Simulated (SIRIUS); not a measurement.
# B2W (P6/mmm) in SIRIUS: equation of state, part 3 of 4

SIRIUS 7.12.0.

**5. Equation of state, PBE, 8.19 Å³/atom (volume scaled by 1.02)**

The input, sirius.json:

```json
{
  "control": {
    "processing_unit": "cpu",
    "std_evp_solver_name": "lapack",
    "gen_evp_solver_name": "lapack",
    "verbosity": 2,
    "print_forces": false,
    "ortho_rf": true,
    "use_second_variation": true,
    "rmt_max": 3.0,
    "num_bands_to_print": 24,
    "save_wf": true
  },
  "parameters": {
    "electronic_structure_method": "full_potential_lapwlo",
    "xc_functionals": ["XC_GGA_X_PBE", "XC_GGA_C_PBE"],
    "core_relativity": "dirac",
    "valence_relativity": "iora",
    "num_fv_states": 29,
    "smearing": "fermi_dirac",
    "smearing_width": 0.0018374661,
    "pw_cutoff": 21,
    "gk_cutoff": 4.11,
    "lmax_apw": 11,
    "lmax_rho": 8,
    "lmax_pot": 8,
    "num_mag_dims": 0,
    "auto_rmt": 0,
    "ngridk": [10, 10, 9],
    "shiftk": [0, 0, 0],
    "num_dft_iter": 80,
    "energy_tol": 1e-07,
    "density_tol": 1e-05,
    "use_symmetry": true
  },
  "settings": {"tol_ne": 1e-10},
  "iterative_solver": {"type": "exact"},
  "mixer": {"type": "anderson", "beta": 0.5, "max_history": 8},
  "unit_cell": {
    "lattice_vectors": [[5.7447685204, 0.0, 0.0], [-2.8723842601, 4.9751154775, 0.0], [0.0, 0.0, 5.8018357574]],
    "atom_types": ["B", "W"],
    "atom_files": {"B": "B.json", "W": "W.json"},
    "atoms": {"B": [[0.6666666667, 0.3333333333, 0.5], [0.3333333333, 0.6666666667, 0.5]], "W": [[0.0, 0.0, 0.0]]}
  }
}
```

The input, B.json:

```json
{
  "name": "boron",
  "symbol": "B",
  "number": 5,
  "mass": 10.811,
  "rmin": 1e-06,
  "rmt": 1.58,
  "nrmt": 800,
  "rinf": 17.81,
  "core": "",
  "valence": [
    {"basis": [{"enu": 0.4, "dme": 0, "n": 0, "auto": 0}, {"enu": 0.4, "dme": 1, "n": 0, "auto": 0}]},
    {"l": 0, "n": 1, "basis": [{"enu": 0.4459, "dme": 0, "n": 0, "auto": 0}]},
    {"l": 1, "n": 2, "basis": [{"enu": 0.5, "dme": 0, "n": 0, "auto": 0}]},
    {"l": 2, "n": 3, "basis": [{"enu": 0.5, "dme": 0, "n": 0, "auto": 0}]},
    {"l": 3, "n": 4, "basis": [{"enu": 0.5, "dme": 0, "n": 0, "auto": 0}]}
  ],
  "lo": [
    {
      "l": 0,
      "basis": [{"enu": 0.4459, "dme": 0, "n": 0, "auto": 0}, {"enu": 0.4459, "dme": 1, "n": 0, "auto": 0}]
    },
    {
      "l": 0,
      "basis": [{"enu": 0.4459, "dme": 1, "n": 0, "auto": 0}, {"enu": 0.4459, "dme": 2, "n": 0, "auto": 0}]
    },
    {
      "l": 0,
      "basis": [{"enu": -5.9264, "dme": 0, "n": 1, "auto": 1}, {"enu": -5.9264, "dme": 1, "n": 1, "auto": 1}]
    },
    {
      "l": 0,
      "basis": [{"enu": 0.4459, "dme": 0, "n": 0, "auto": 0}, {"enu": 5.2528, "dme": 0, "n": 0, "auto": 0}]
    },
    {"l": 1, "basis": [{"enu": 0.5, "dme": 0, "n": 0, "auto": 0}, {"enu": 0.5, "dme": 1, "n": 0, "auto": 0}]},
    {"l": 1, "basis": [{"enu": 0.5, "dme": 1, "n": 0, "auto": 0}, {"enu": 0.5, "dme": 2, "n": 0, "auto": 0}]},
    {"l": 1, "basis": [{"enu": 0.5, "dme": 0, "n": 0, "auto": 0}, {"enu": 6.028, "dme": 0, "n": 0, "auto": 0}]},
    {"l": 2, "basis": [{"enu": 0.5, "dme": 0, "n": 0, "auto": 0}, {"enu": 0.5, "dme": 1, "n": 0, "auto": 0}]},
    {"l": 2, "basis": [{"enu": 0.5, "dme": 1, "n": 0, "auto": 0}, {"enu": 0.5, "dme": 2, "n": 0, "auto": 0}]},
    {"l": 2, "basis": [{"enu": 0.5, "dme": 0, "n": 0, "auto": 0}, {"enu": 6.749, "dme": 0, "n": 0, "auto": 0}]},
    {"l": 3, "basis": [{"enu": 0.5, "dme": 0, "n": 0, "auto": 0}, {"enu": 0.5, "dme": 1, "n": 0, "auto": 0}]}
  ],
  "free_atom": [... radial grid and density of the free atom, the start of the SCF ...]
}
```

The input, W.json:

```json
{
  "name": "tungsten",
  "symbol": "W",
  "number": 74,
  "mass": 183.84,
  "rmin": 1e-06,
  "rmt": 2.4,
  "nrmt": 800,
  "rinf": 14.93,
  "core": "1s2s2p3s3p3d4s4p4d",
  "valence": [
    {"basis": [{"enu": 0.4, "dme": 0, "n": 0, "auto": 0}, {"enu": 0.4, "dme": 1, "n": 0, "auto": 0}]},
    {"l": 0, "n": 1, "basis": [{"enu": 0.5, "dme": 0, "n": 0, "auto": 0}]},
    {"l": 1, "n": 2, "basis": [{"enu": 0.5, "dme": 0, "n": 0, "auto": 0}]},
    {"l": 2, "n": 3, "basis": [{"enu": 0.5, "dme": 0, "n": 0, "auto": 0}]},
    {"l": 3, "n": 4, "basis": [{"enu": 0.5, "dme": 0, "n": 0, "auto": 0}]},
    {"l": 4, "n": 5, "basis": [{"enu": 0.5, "dme": 0, "n": 0, "auto": 0}]}
  ],
  "lo": [
    {"l": 0, "basis": [{"enu": 0.5, "dme": 0, "n": 0, "auto": 0}, {"enu": 0.5, "dme": 1, "n": 0, "auto": 0}]},
    {
      "l": 0,
      "basis": [{"enu": -2.2275, "dme": 0, "n": 5, "auto": 1}, {"enu": -2.2275, "dme": 1, "n": 5, "auto": 1}]
    },
    {"l": 0, "basis": [{"enu": -2.2275, "dme": 1, "n": 5, "auto": 1}, {"enu": 0.5, "dme": 0, "n": 0, "auto": 0}]},
    {"l": 0, "basis": [{"enu": 0.5, "dme": 0, "n": 0, "auto": 0}, {"enu": 3.2778, "dme": 0, "n": 0, "auto": 0}]},
    {"l": 1, "basis": [{"enu": 0.5, "dme": 0, "n": 0, "auto": 0}, {"enu": 0.5, "dme": 1, "n": 0, "auto": 0}]},
    {
      "l": 1,
      "basis": [{"enu": -0.9174, "dme": 0, "n": 5, "auto": 1}, {"enu": -0.9174, "dme": 1, "n": 5, "auto": 1}]
    },
    {"l": 1, "basis": [{"enu": -0.9174, "dme": 1, "n": 5, "auto": 1}, {"enu": 0.5, "dme": 0, "n": 0, "auto": 0}]},
    {"l": 1, "basis": [{"enu": 0.5, "dme": 0, "n": 0, "auto": 0}, {"enu": 3.6944, "dme": 0, "n": 0, "auto": 0}]},
    {"l": 2, "basis": [{"enu": 0.5, "dme": 0, "n": 0, "auto": 0}, {"enu": 0.5, "dme": 1, "n": 0, "auto": 0}]},
    {"l": 2, "basis": [{"enu": 0.5, "dme": 1, "n": 0, "auto": 0}, {"enu": 0.5, "dme": 2, "n": 0, "auto": 0}]},
    {"l": 2, "basis": [{"enu": 0.5, "dme": 0, "n": 0, "auto": 0}, {"enu": 3.2083, "dme": 0, "n": 0, "auto": 0}]},
    {"l": 3, "basis": [{"enu": 0.5, "dme": 0, "n": 0, "auto": 0}, {"enu": 0.5, "dme": 1, "n": 0, "auto": 0}]},
    {
      "l": 3,
      "basis": [{"enu": -0.5662, "dme": 0, "n": 4, "auto": 1}, {"enu": -0.5662, "dme": 1, "n": 4, "auto": 1}]
    },
    {"l": 3, "basis": [{"enu": -0.5662, "dme": 1, "n": 4, "auto": 1}, {"enu": 0.5, "dme": 0, "n": 0, "auto": 0}]},
    {"l": 3, "basis": [{"enu": 0.5, "dme": 0, "n": 0, "auto": 0}, {"enu": 4.5278, "dme": 0, "n": 0, "auto": 0}]},
    {"l": 4, "basis": [{"enu": 0.5, "dme": 0, "n": 0, "auto": 0}, {"enu": 0.5, "dme": 1, "n": 0, "auto": 0}]},
    {"l": 4, "basis": [{"enu": 0.5, "dme": 0, "n": 0, "auto": 0}, {"enu": 3.8333, "dme": 0, "n": 0, "auto": 0}]}
  ],
  "free_atom": [... radial grid and density of the free atom, the start of the SCF ...]
}
```

The input, sirius_start.json:

```json
{
  "control": {
    "processing_unit": "cpu",
    "std_evp_solver_name": "lapack",
    "gen_evp_solver_name": "lapack",
    "verbosity": 1,
    "print_forces": false,
    "ortho_rf": true,
    "use_second_variation": true,
    "rmt_max": 3.0,
    "num_bands_to_print": 24,
    "save_wf": false
  },
  "parameters": {
    "electronic_structure_method": "full_potential_lapwlo",
    "xc_functionals": ["XC_LDA_X", "XC_LDA_C_PW"],
    "core_relativity": "dirac",
    "valence_relativity": "iora",
    "num_fv_states": 29,
    "smearing": "fermi_dirac",
    "smearing_width": 0.0055123983,
    "pw_cutoff": 21,
    "gk_cutoff": 3.29,
    "lmax_apw": 11,
    "lmax_rho": 8,
    "lmax_pot": 8,
    "num_mag_dims": 0,
    "auto_rmt": 0,
    "ngridk": [4, 4, 4],
    "shiftk": [0, 0, 0],
    "num_dft_iter": 30,
    "energy_tol": 0.01,
    "density_tol": 0.05,
    "use_symmetry": true
  },
  "settings": {"tol_ne": 1e-10},
  "iterative_solver": {"type": "exact"},
  "mixer": {"type": "anderson", "beta": 0.5, "max_history": 8},
  "unit_cell": {
    "lattice_vectors": [[5.7447685204, 0.0, 0.0], [-2.8723842601, 4.9751154775, 0.0], [0.0, 0.0, 5.8018357574]],
    "atom_types": ["B", "W"],
    "atom_files": {"B": "B.json", "W": "W.json"},
    "atoms": {"B": [[0.6666666667, 0.3333333333, 0.5], [0.3333333333, 0.6666666667, 0.5]], "W": [[0.0, 0.0, 0.0]]}
  }
}
```

The run is started by

```
OMP_NUM_THREADS=1 sirius.scf --input=sirius_start.json --output=start.json
OMP_NUM_THREADS=1 sirius.scf --input=sirius.json --output=output.json --task=1
```

Wall time 1.9 min (1 thread of Arm Neoverse V2, shared host); peak memory 0.62 GiB.

Results (log left out):

- Free energy: -441255.4293 eV
- Band gap on the k mesh: none (metal or under the smearing width)
- All electrons inside the program's atomic spheres: W 71.96; B 3.65 (radii B 1.58, W 2.4 bohr)

**6. Equation of state, PBE, 8.35 Å³/atom (volume scaled by 1.04)**

Edit sirius.json of step 5 so:

```diff
@@ -39,3 +39,3 @@
   "unit_cell": {
-    "lattice_vectors": [[5.7447685204, 0.0, 0.0], [-2.8723842601, 4.9751154775, 0.0], [0.0, 0.0, 5.8018357574]],
+    "lattice_vectors": [[5.7820732572, 0.0, 0.0], [-2.8910366287, 5.0074223273, 0.0], [0.0, 0.0, 5.8395110712]],
     "atom_types": ["B", "W"],
```

The input, B.json:

```json
{
  "name": "boron",
  "symbol": "B",
  "number": 5,
  "mass": 10.811,
  "rmin": 1e-06,
  "rmt": 1.58,
  "nrmt": 800,
  "rinf": 17.81,
  "core": "",
  "valence": [
    {"basis": [{"enu": 0.38, "dme": 0, "n": 0, "auto": 0}, {"enu": 0.38, "dme": 1, "n": 0, "auto": 0}]},
    {"l": 0, "n": 1, "basis": [{"enu": 0.4259, "dme": 0, "n": 0, "auto": 0}]},
    {"l": 1, "n": 2, "basis": [{"enu": 0.48, "dme": 0, "n": 0, "auto": 0}]},
    {"l": 2, "n": 3, "basis": [{"enu": 0.48, "dme": 0, "n": 0, "auto": 0}]},
    {"l": 3, "n": 4, "basis": [{"enu": 0.48, "dme": 0, "n": 0, "auto": 0}]}
  ],
  "lo": [
    {
      "l": 0,
      "basis": [{"enu": 0.4259, "dme": 0, "n": 0, "auto": 0}, {"enu": 0.4259, "dme": 1, "n": 0, "auto": 0}]
    },
    {
      "l": 0,
      "basis": [{"enu": 0.4259, "dme": 1, "n": 0, "auto": 0}, {"enu": 0.4259, "dme": 2, "n": 0, "auto": 0}]
    },
    {
      "l": 0,
      "basis": [{"enu": -5.9464, "dme": 0, "n": 1, "auto": 1}, {"enu": -5.9464, "dme": 1, "n": 1, "auto": 1}]
    },
    {
      "l": 0,
      "basis": [{"enu": 0.4259, "dme": 0, "n": 0, "auto": 0}, {"enu": 5.2328, "dme": 0, "n": 0, "auto": 0}]
    },
    {"l": 1, "basis": [{"enu": 0.48, "dme": 0, "n": 0, "auto": 0}, {"enu": 0.48, "dme": 1, "n": 0, "auto": 0}]},
    {"l": 1, "basis": [{"enu": 0.48, "dme": 1, "n": 0, "auto": 0}, {"enu": 0.48, "dme": 2, "n": 0, "auto": 0}]},
    {"l": 1, "basis": [{"enu": 0.48, "dme": 0, "n": 0, "auto": 0}, {"enu": 6.008, "dme": 0, "n": 0, "auto": 0}]},
    {"l": 2, "basis": [{"enu": 0.48, "dme": 0, "n": 0, "auto": 0}, {"enu": 0.48, "dme": 1, "n": 0, "auto": 0}]},
    {"l": 2, "basis": [{"enu": 0.48, "dme": 1, "n": 0, "auto": 0}, {"enu": 0.48, "dme": 2, "n": 0, "auto": 0}]},
    {"l": 2, "basis": [{"enu": 0.48, "dme": 0, "n": 0, "auto": 0}, {"enu": 6.729, "dme": 0, "n": 0, "auto": 0}]},
    {"l": 3, "basis": [{"enu": 0.48, "dme": 0, "n": 0, "auto": 0}, {"enu": 0.48, "dme": 1, "n": 0, "auto": 0}]}
  ],
  "free_atom": [... radial grid and density of the free atom, the start of the SCF ...]
}
```

The input, W.json:

```json
{
  "name": "tungsten",
  "symbol": "W",
  "number": 74,
  "mass": 183.84,
  "rmin": 1e-06,
  "rmt": 2.4,
  "nrmt": 800,
  "rinf": 14.93,
  "core": "1s2s2p3s3p3d4s4p4d",
  "valence": [
    {"basis": [{"enu": 0.38, "dme": 0, "n": 0, "auto": 0}, {"enu": 0.38, "dme": 1, "n": 0, "auto": 0}]},
    {"l": 0, "n": 1, "basis": [{"enu": 0.48, "dme": 0, "n": 0, "auto": 0}]},
    {"l": 1, "n": 2, "basis": [{"enu": 0.48, "dme": 0, "n": 0, "auto": 0}]},
    {"l": 2, "n": 3, "basis": [{"enu": 0.48, "dme": 0, "n": 0, "auto": 0}]},
    {"l": 3, "n": 4, "basis": [{"enu": 0.48, "dme": 0, "n": 0, "auto": 0}]},
    {"l": 4, "n": 5, "basis": [{"enu": 0.48, "dme": 0, "n": 0, "auto": 0}]}
  ],
  "lo": [
    {"l": 0, "basis": [{"enu": 0.48, "dme": 0, "n": 0, "auto": 0}, {"enu": 0.48, "dme": 1, "n": 0, "auto": 0}]},
    {
      "l": 0,
      "basis": [{"enu": -2.2475, "dme": 0, "n": 5, "auto": 1}, {"enu": -2.2475, "dme": 1, "n": 5, "auto": 1}]
    },
    {
      "l": 0,
      "basis": [{"enu": -2.2475, "dme": 1, "n": 5, "auto": 1}, {"enu": 0.48, "dme": 0, "n": 0, "auto": 0}]
    },
    {"l": 0, "basis": [{"enu": 0.48, "dme": 0, "n": 0, "auto": 0}, {"enu": 3.2578, "dme": 0, "n": 0, "auto": 0}]},
    {"l": 1, "basis": [{"enu": 0.48, "dme": 0, "n": 0, "auto": 0}, {"enu": 0.48, "dme": 1, "n": 0, "auto": 0}]},
    {
      "l": 1,
      "basis": [{"enu": -0.9374, "dme": 0, "n": 5, "auto": 1}, {"enu": -0.9374, "dme": 1, "n": 5, "auto": 1}]
    },
    {
      "l": 1,
      "basis": [{"enu": -0.9374, "dme": 1, "n": 5, "auto": 1}, {"enu": 0.48, "dme": 0, "n": 0, "auto": 0}]
    },
    {"l": 1, "basis": [{"enu": 0.48, "dme": 0, "n": 0, "auto": 0}, {"enu": 3.6744, "dme": 0, "n": 0, "auto": 0}]},
    {"l": 2, "basis": [{"enu": 0.48, "dme": 0, "n": 0, "auto": 0}, {"enu": 0.48, "dme": 1, "n": 0, "auto": 0}]},
    {"l": 2, "basis": [{"enu": 0.48, "dme": 1, "n": 0, "auto": 0}, {"enu": 0.48, "dme": 2, "n": 0, "auto": 0}]},
    {"l": 2, "basis": [{"enu": 0.48, "dme": 0, "n": 0, "auto": 0}, {"enu": 3.1883, "dme": 0, "n": 0, "auto": 0}]},
    {"l": 3, "basis": [{"enu": 0.48, "dme": 0, "n": 0, "auto": 0}, {"enu": 0.48, "dme": 1, "n": 0, "auto": 0}]},
    {
      "l": 3,
      "basis": [{"enu": -0.5862, "dme": 0, "n": 4, "auto": 1}, {"enu": -0.5862, "dme": 1, "n": 4, "auto": 1}]
    },
    {
      "l": 3,
      "basis": [{"enu": -0.5862, "dme": 1, "n": 4, "auto": 1}, {"enu": 0.48, "dme": 0, "n": 0, "auto": 0}]
    },
    {"l": 3, "basis": [{"enu": 0.48, "dme": 0, "n": 0, "auto": 0}, {"enu": 4.5078, "dme": 0, "n": 0, "auto": 0}]},
    {"l": 4, "basis": [{"enu": 0.48, "dme": 0, "n": 0, "auto": 0}, {"enu": 0.48, "dme": 1, "n": 0, "auto": 0}]},
    {"l": 4, "basis": [{"enu": 0.48, "dme": 0, "n": 0, "auto": 0}, {"enu": 3.8133, "dme": 0, "n": 0, "auto": 0}]}
  ],
  "free_atom": [... radial grid and density of the free atom, the start of the SCF ...]
}
```

Edit sirius_start.json of step 5 so:

```diff
@@ -39,3 +39,3 @@
   "unit_cell": {
-    "lattice_vectors": [[5.7447685204, 0.0, 0.0], [-2.8723842601, 4.9751154775, 0.0], [0.0, 0.0, 5.8018357574]],
+    "lattice_vectors": [[5.7820732572, 0.0, 0.0], [-2.8910366287, 5.0074223273, 0.0], [0.0, 0.0, 5.8395110712]],
     "atom_types": ["B", "W"],
```

Potentials or basis: all-electron FP-LAPW, apw+lo standard.

The run is started by

```
OMP_NUM_THREADS=1 sirius.scf --input=sirius_start.json --output=start.json
OMP_NUM_THREADS=1 sirius.scf --input=sirius.json --output=output.json --task=1
```

Run time: 1.9 min. Hardware: 1 thread of Arm Neoverse V2, shared host; peak memory 0.63 GiB.

Results (log left out):

```
Free energy                                       : -441255.5024 eV
Band gap on the k mesh                            : none (metal or under the smearing width)
All electrons inside the program's atomic spheres : W 71.92; B 3.62 (radii B 1.58, W 2.4 bohr)
```

(Continued in part 4 of 4.)
